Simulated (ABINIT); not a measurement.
# ZrS2 (P-3m1) in ABINIT: notebook, part 2 of 2

ABINIT 10.8.3 (patched build).

**3. Single point, PBE0**

Input file run.abi:

```
# Pseudopotentials
pp_dirpath "./"
pseudos "40_Zr_12_2.0_2.5_pbe_n_v1.0.psp8, 16_S_6_1.8_1.9_pbe_n_v1.0.psp8"

# Structure
acell 3.6913825498 3.6913825498 6.04107701 Angstrom
rprim
     1.0000000000     0.0000000000     0.0000000000
    -0.5000000000     0.8660254038     0.0000000000
     0.0000000000     0.0000000000     1.0000000000
ntypat 2
znucl 40 16
natom 3
typat 1 2 2
xred
     0.0000000000     0.0000000000     0.0000000000
     0.3333333333     0.6666666667     0.2379099700
     0.6666666667     0.3333333333     0.7620900300

# Plane-wave basis
ecut 18.0

# k points
kptopt 1
ngkpt 6 6 4
nshiftk 1
shiftk 0.0 0.0 0.0

# Exchange and correlation
ixc 41

# Bands and occupations
nband 14
occopt 1

# SCF cycle
nstep 60
diemac 6.0
toldfe 1.0e-7

# Output
iomode 3
prtwf 0
prtden 0
prteig 0
prtebands 0
```

Potentials or basis: SPMS NC PBE v1.0.

Started as:

```console
mpirun --bind-to none -np 8 abinit run.abi > log 2>&1
```

run.abo:

```text
.Version 10.8.3 of ABINIT
 Symmetries : space group P-3 m 1 (#164); Bravais hP (primitive hexag.)
================================================================================
 Values of the parameters that define the memory need of the present run
     intxc =       0    ionmov =       0      iscf =       7    lmnmax =       6
     lnmax =       6     mgfft =      45  mpssoang =       3    mqgrid =    3001
     natom =       3  nloc_mem =       1    nspden =       1   nspinor =       1
    nsppol =       1      nsym =      12    n1xccc =    2501    ntypat =       2
    occopt =       1   xclevel =       2
       mpw =        1786          nfft =       40500          nkpt =          24
================================================================================
================================================================================

--------------------------------------------------------------------------------
------------- Echo of variables that govern the present computation ------------
--------------------------------------------------------------------------------
 -outvars: echo values of preprocessed input variables --------
            acell      6.9757020451E+00  6.9757020451E+00  1.1415981054E+01 Bohr
              amu      9.12240000E+01  3.20660000E+01
           diemac      6.00000000E+00
             ecut      1.80000000E+01 Hartree
              ixc          41
                       outvar_i_n : Printing only first  50 k-points.
         kptrlatt        6    0    0      0    6    0      0    0    4
          kptrlen      4.18542123E+01
            natom           3
            nband          14
          nbandhf          12
            ngfft          30      30      45
             nkpt          24
           nkpthf         144
            nstep          60
             nsym          12
           ntypat           2
           prtden           0
        prtebands           0
           prteig           0
            prtwf           0
            rprim      1.0000000000E+00  0.0000000000E+00  0.0000000000E+00
                      -5.0000000000E-01  8.6602540380E-01  0.0000000000E+00
                       0.0000000000E+00  0.0000000000E+00  1.0000000000E+00
          spgroup         164
           toldfe      1.00000000E-07 Hartree
            typat      1  2  2
          usefock           1
           xangst      0.0000000000E+00  0.0000000000E+00  0.0000000000E+00
[... 145 lines left out ...]
    3     -0.00000000000000    -0.00000000000000     0.00260297624902
 frms,max,avg= 1.2270548E-03 2.6029762E-03   0.000E+00  0.000E+00  0.000E+00 h/b

 cartesian forces (eV/Angstrom) at end:
    1      0.00000000000000    -0.00000000000000    -0.00000000000000
    2      0.00000000000000     0.00000000000000    -0.13385042040701
    3     -0.00000000000000    -0.00000000000000     0.13385042040701
 frms,max,avg= 6.3097693E-02 1.3385042E-01   0.000E+00  0.000E+00  0.000E+00 e/A
 length scales=  6.975702045077  6.975702045077 11.415981054418 bohr
              =  3.691382549800  3.691382549800  6.041077010000 angstroms
 Fermi (or HOMO) energy (hartree) =   0.10456   Average Vxc (hartree)=  -0.27626
 Eigenvalues (hartree) for nkpt=  24  k points:
 kpt#   1, nband= 14, wtk=  0.00694, kpt=  0.0000  0.0000  0.0000 (reduced coord)
  -1.82468   -0.96281   -0.95645   -0.95645   -0.40799   -0.34970   -0.06819   -0.00933
  -0.00933    0.10286    0.10286    0.10456    0.22314    0.22314
 prteigrs : prtvol=0 or 1, do not print more k-points.

--- !EnergyTerms
iteration_state     : {dtset: 1, }
comment             : Components of total free energy in Hartree
kinetic             :  2.13649183278282E+01
hartree             :  1.79050444645166E+01
xc                  : -1.40093618028990E+01
Ewald energy        : -4.66085508302588E+01
psp_core            :  2.35956321552494E+00
local_psp           : -5.46405329405659E+01
non_local_psp+x     :  4.54738472598259E-01
total_energy        : -7.31741810932557E+01
...

--- !EnergyTermsDC
iteration_state     : {dtset: 1, }
comment             : '"Double-counting" decomposition of free energy'
band_energy         : -1.07371992113144E+01
Ewald energy        : -4.66085508302588E+01
psp_core            :  2.35956321552494E+00
xc_dc               : -1.81875322113653E+01
total_energy_dc     : -7.31737190374136E+01
...

 Cartesian components of stress tensor (hartree/bohr^3)
  sigma(1 1)=  3.25723692E-05  sigma(3 2)=  0.00000000E+00
  sigma(2 2)=  3.25723690E-05  sigma(3 1)=  0.00000000E+00
  sigma(3 3)=  7.73631241E-06  sigma(2 1)=  0.00000000E+00

-Cartesian components of stress tensor (GPa)         [Pressure= -7.1474E-01 GPa]
- sigma(1 1)=  9.58312187E-01  sigma(3 2)=  0.00000000E+00
- sigma(2 2)=  9.58312181E-01  sigma(3 1)=  0.00000000E+00
- sigma(3 3)=  2.27610169E-01  sigma(2 1)=  0.00000000E+00

== END DATASET(S) ==============================================================
================================================================================

 -outvars: echo values of variables after computation  --------
            acell      6.9757020451E+00  6.9757020451E+00  1.1415981054E+01 Bohr
           etotal     -7.3174181093E+01
            fcart      1.5379825918E-28 -8.8795466338E-29 -0.0000000000E+00
                       2.3190364963E-28  3.1182878473E-28 -2.6029762490E-03
                      -3.8570190881E-28 -2.2303331839E-28  2.6029762490E-03
            rprim      1.0000000000E+00  0.0000000000E+00  0.0000000000E+00
                      -5.0000000000E-01  8.6602540380E-01  0.0000000000E+00
                       0.0000000000E+00  0.0000000000E+00  1.0000000000E+00
           strten      3.2572369172E-05  3.2572368994E-05  7.7363124103E-06
                       0.0000000000E+00  0.0000000000E+00  0.0000000000E+00
           xangst      0.0000000000E+00  0.0000000000E+00  0.0000000000E+00
                       2.8185639222E-17  2.1312207088E+00  1.4372324502E+00
                       1.8456912749E+00  1.0656103544E+00  4.6038445598E+00
             xred      0.0000000000E+00  0.0000000000E+00  0.0000000000E+00
                       3.3333333333E-01  6.6666666667E-01  2.3790997000E-01
                       6.6666666667E-01  3.3333333333E-01  7.6209003000E-01
 Calculation completed.
```

Results:

```
Free energy                                           : -1991.1709 eV
Pressure                                              : -0.7 GPa
Largest force                                         : 0.134 eV/Å
Band gap on the k mesh                                : 2.57 eV, indirect (least direct gap 3.23 eV)
Valence electrons inside the program's atomic spheres : Zr 8.23; S 3.94
```

Forces in eV/Å, atoms in the order of the input:
```
Zr   0.000  0.000  0.000
S    0.000  0.000 -0.134
S    0.000  0.000  0.134
```

Stress tensor (GPa, compression positive):
```
-0.96  0.00  0.00
 0.00 -0.96  0.00
 0.00  0.00 -0.23
```

Levels at points of the mesh, in eV from the valence-band top:
```tsv
k point	band 8	band 9	band 10	band 11	band 12	band 13	band 14
(0.00, 0.00, 0.00)	-3.10	-3.10	-0.05	-0.05	0.00	3.23	3.23
(0.50, 0.00, 0.00)	-2.93	-2.74	-2.57	-1.83	-1.31	2.74	5.16
(0.00, 0.00, 0.50)	-3.07	-3.07	-1.69	-0.15	-0.15	3.20	3.20
(0.50, 0.00, 0.50)	-3.47	-2.87	-2.44	-1.10	-0.87	2.57	5.09
```

Caveat: the potentials were made for another functional, which shifts forces and pressure; this functional lacks dispersion, which binds the layers, so the pressure and a relaxed spacing across them are unreliable.

**4. Against experiment**

Step 2. Against the measured gap of ZrS2, 1.68 eV (indirect; quoted in “Stress-Tuned Optical Transitions in Layered 1T-MX2 (M= Hf, Zr, Sn; X= S, Se) Crystals”, 2022, arxiv:2210.12074), the calculated 1.06 eV is off by -0.62 eV. Spin-orbit coupling on Zr is left out. The value is that of PBE on a finite k mesh, which can miss the band edges, without temperature or zero-point motion. Semilocal functionals fall short of measured gaps as a rule. The cell is a database's relaxed one, not the measured one, which moves gaps too.

Step 3. Measured gap of ZrS2: 1.68 eV (indirect; quoted in “Stress-Tuned Optical Transitions in Layered 1T-MX2 (M= Hf, Zr, Sn; X= S, Se) Crystals”, 2022, arxiv:2210.12074). This calculation gives 2.57 eV (+0.89 eV). Spin-orbit coupling on Zr is left out. The value is that of PBE0 on a finite k mesh, which can miss the band edges, without temperature or zero-point motion. The cell is a database's relaxed one, not the measured one, which moves gaps too.
